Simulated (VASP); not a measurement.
A run of VASP 6.6.1 is set up as follows.

The input INCAR:

```
SYSTEM = Pd3Au
PREC = Accurate ; ENCUT = 520
EDIFF = 1E-6 ; ISMEAR = -1
SIGMA = 0.1 ; LREAL = .FALSE.
LASPH = .TRUE. ; NELM = 100
ALGO = Normal ; ISIF = 2
LWAVE = .FALSE. ; LCHARG = .FALSE.
GGA = RP ; NBANDS = 28
```

The input KPOINTS:

```
Automatic mesh
0
G
  5 5 5
  0 0 0
```

The input POSCAR:

```
Pd3Au
1.0
    3.9676780900      0.0000000000      0.0000000000
    0.0000000000      3.9676780900      0.0000000000
    0.0000000000      0.0000000000      3.9676780900
Pd Au
3 1
Direct
    0.5000000000      0.5000000000      0.0000000000
    0.5000000000      0.0000000000      0.5000000000
    0.0000000000      0.5000000000      0.5000000000
    0.0000000000      0.0000000000      0.0000000000
```

Potentials or basis: VASP PAW PBE potentials, release 64 (Pd, Au).

Launch:

```bash
$ cat potpaw_PBE.64/Pd/POTCAR potpaw_PBE.64/Au/POTCAR > POTCAR
$ mpirun -np 1 vasp_std > vasp.out
```

Question: Estimate the pressure.

Answer: 8.0 GPa.

Question: What does it give for the band gap on the k mesh?

Answer: None (metal or under the smearing width).

Caveat: the PAW data sets were made with another functional, which shifts forces and pressure a little. The run has no spin-orbit coupling, so splittings on Au are missing.

Timing: the RPBE single point behind this (4 atoms in its input) took 16 s on one MPI rank of AMD EPYC 7R13 (Zen 3). The host was shared, so the time is rough.
